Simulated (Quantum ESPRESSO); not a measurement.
## Cu: band structure with LDA

Cu:

```
CELL_PARAMETERS angstrom
0.00000 1.80750 1.80750
1.80750 0.00000 1.80750
1.80750 1.80750 0.00000
ATOMIC_POSITIONS crystal
Cu 0.00000 0.00000 0.00000
```

```yaml
Program: Quantum ESPRESSO 7.5
Task: band structure
Functional: LDA
Potentials_or_basis: PseudoDojo 0.4.1 SR LDA standard
Cutoff: 1143 eV
Density_cutoff: 4572 eV
k_mesh: 13 × 13 × 13
Occupations: fermi-dirac, width 0.05 eV
Spin: no spin polarisation
Form_of_the_LDA_correlation: PW92
Mixing_beta: 0.5
Most_SCF_iterations: 120
SCF_threshold: 2e-10 Ry
```

```
Band gap on the k mesh : none (metal or under the smearing width)
```

Levels at the corners of the path, in eV from the Fermi level:
| point | band 6 | band 7 | band 8 | band 9 | band 10 | band 11 | band 12 | band 13 |
| --- | --- | --- | --- | --- | --- | --- | --- | --- |
| Γ | -3.19 | -3.19 | -3.19 | -2.33 | -2.33 | 22.55 | 24.93 | 24.93 |
| X | -4.61 | -1.76 | -1.61 | -1.61 | 1.22 | 6.90 | 12.75 | 12.75 |
| W | -3.71 | -3.71 | -2.38 | -1.61 | 5.97 | 5.97 | 8.19 | 8.40 |
| K | -4.25 | -2.93 | -2.19 | -1.81 | 4.10 | 5.51 | 7.58 | 14.83 |
| Γ | -3.19 | -3.19 | -3.19 | -2.33 | -2.33 | 22.55 | 24.93 | 24.93 |
| L | -3.22 | -3.22 | -1.75 | -1.75 | -1.23 | 3.52 | 21.05 | 21.66 |
| U | -4.25 | -2.93 | -2.19 | -1.81 | 4.10 | 5.51 | 7.58 | 14.83 |
| W | -3.71 | -3.71 | -2.38 | -1.61 | 5.97 | 5.97 | 8.19 | 8.40 |
| L | -3.22 | -3.22 | -1.75 | -1.75 | -1.23 | 3.52 | 21.05 | 21.66 |
| K | -4.25 | -2.93 | -2.19 | -1.81 | 4.10 | 5.51 | 7.58 | 14.83 |
| U | -4.25 | -2.93 | -2.19 | -1.81 | 4.10 | 5.51 | 7.58 | 14.83 |
| X | -4.61 | -1.76 | -1.61 | -1.61 | 1.22 | 6.90 | 12.75 | 12.75 |

Wall time 23 s on 1 thread of Arm Neoverse V2 (shared host), peak memory 0.09 GiB.
